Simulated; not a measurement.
# H (I4/mmm), random displacements

Method: DFT PBE, scalar-relativistic, plane waves, PAW. Cutoff 420 eV, Γ-centred 6×6×6 k-points, Gaussian smearing of 0.05 eV. No spin polarisation. Energies are free energies at this smearing, counted from the undisturbed cell; pressure is positive in compression.

The starting cell (relaxed at this level; it needn't be the usual structure):

```
H
1.0
     3.70974   -3.70974    0.00000
     3.70974    3.70974    0.00000
    -3.70974    0.00000    4.57113
H
8
Direct
  0.45895 0.45895 0.91789
  0.20895 0.70895 0.41789
  0.95895 0.95895 0.91789
  0.70895 0.20895 0.41789
  0.04105 0.04105 0.08211
  0.79105 0.29105 0.58211
  0.54105 0.54105 0.08211
  0.29105 0.79105 0.58211
```

The cell holds molecules and no dispersion correction was added, so their binding is poorly described.

After a displacement of all atoms with no net shift, the run gives ΔE = 62.4 meV/atom; stress (xx, yy, zz, yz, xz, xy; compression positive) (0.03, -0.04, 0.93, -1.86, -0.44, 0.03) GPa; gap on the mesh 8.64 eV.

```tsv
atom	Fx (eV/Å)	Fy	Fz
H1	-0.017	0.452	2.542
H2	-0.034	0.167	-3.490
H3	0.372	0.821	-3.412
H4	0.171	0.543	2.124
H5	-0.370	-0.825	3.410
H6	-0.172	-0.542	-2.123
H7	0.017	-0.449	-2.539
H8	0.033	-0.168	3.487
```

Question: Which displacements (Å, in the unstrained cell) and strain were applied?

Answer:
```csv
atom,ux,uy,uz
H1,0.01,-0.14,-0.10
H2,-0.01,0.03,0.08
H3,0.02,0.15,0.08
H4,-0.01,-0.12,-0.05
H5,-0.05,-0.01,-0.02
H6,0.05,0.08,0.00
H7,0.00,0.01,-0.01
H8,-0.01,-0.01,0.00
```
The cell is not strained.

Cost: 1 run of about 0.19 core-minutes, on Arm Neoverse V1 (shared hosts).